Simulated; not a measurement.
Debugging a conversion between chain and input file of W3O, space group Pm-3n (the Python package of the program (0.2.0)).

Contents of `w3o.yaml`:
```yaml
crystal:
  lattice:
    - [4.980141, 0.0, 0.0]
    - [0.0, 4.980141, 0.0]
    - [0.0, 0.0, 4.980141]
  atoms:
    - { symbol: W, position: [0.5, 0.75, 0.0] }
    - { symbol: W, position: [0.0, 0.5, 0.75] }
    - { symbol: W, position: [0.25, 0.0, 0.5] }
    - { symbol: W, position: [0.5, 0.25, 0.0] }
    - { symbol: W, position: [0.0, 0.5, 0.25] }
    - { symbol: W, position: [0.75, 0.0, 0.5] }
    - { symbol: O, position: [0.5, 0.5, 0.5] }
    - { symbol: O, position: [0.0, 0.0, 0.0] }
kpoints:
  mp_grid: { grid: [5, 5, 5] }
hamiltonian:
  xc: lda
scf:
  occupations: { method: fixed }
  max_iter: 80
output:
  stress: true
  eigenvalues: true
md:
  timestep: 1.0
  n_steps: 500
  ensemble: nvt_langevin
  temperature: 300.0
```

Script `convert.py`:
```python
# -*- coding: utf-8 -*-
import dft as az

calc = az.Calculation.from_yaml("w3o.yaml")
print(calc.to_python())
```

Output of `python convert.py`:
```text
(
    az.Lattice.of(((4.980141, 0.0, 0.0), (0.0, 4.980141, 0.0), (0.0, 0.0, 4.980141)))
    .atom("W", (0.5, 0.75, 0.0))
    .atom("W", (0.0, 0.5, 0.75))
    .atom("W", (0.25, 0.0, 0.5))
    .atom("W", (0.5, 0.25, 0.0))
    .atom("W", (0.0, 0.5, 0.25))
    .atom("W", (0.75, 0.0, 0.5))
    .atom("O", (0.5, 0.5, 0.5))
    .atom("O", (0.0, 0.0, 0.0))
    .calculation()
    .kpoints(5, 5, 5)
    .functional("lda")
    .scf(max_iterations=80)
    .occupations(method="fixed")
    .md(timestep=1.0, steps=500, ensemble="nvt_langevin", temperature=300.0)
    .stress()
    .band_table(publish=True)
)
```

The script ran to its end, but the result can't be trusted. Why?

The fault: fixed occupations whatever the gap. The correction:

```diff
--- w3o.yaml
+++ w3o.yaml
@@ -20,2 +20 @@
-  occupations: { method: fixed }
-  max_iter: 80
+  occupations: { method: cold, width: 0.1 }
```

After the fix:

Output of `python convert.py`:
```text
(
    az.Lattice.of(((4.980141, 0.0, 0.0), (0.0, 4.980141, 0.0), (0.0, 0.0, 4.980141)))
    .atom("W", (0.5, 0.75, 0.0))
    .atom("W", (0.0, 0.5, 0.75))
    .atom("W", (0.25, 0.0, 0.5))
    .atom("W", (0.5, 0.25, 0.0))
    .atom("W", (0.0, 0.5, 0.25))
    .atom("W", (0.75, 0.0, 0.5))
    .atom("O", (0.5, 0.5, 0.5))
    .atom("O", (0.0, 0.0, 0.0))
    .calculation()
    .kpoints(5, 5, 5)
    .functional("lda")
    .occupations(method="cold", width=0.1)
    .md(timestep=1.0, steps=500, ensemble="nvt_langevin", temperature=300.0)
    .stress()
    .band_table(publish=True)
)
```

The input is only written out: it wasn't run, and its settings aren't tested. The structure comes from a database and needn't be a stable phase.

(A comment or docstring line of the script was reworded after the run, the code is as it ran.)

Time and hardware: two timed runs behind this (inputs of 8 atoms) took 0.4 s of wall time each, on one thread of Intel Xeon Platinum 8488C (Sapphire Rapids). The hosts were shared, so the times are rough. The program was a development build.
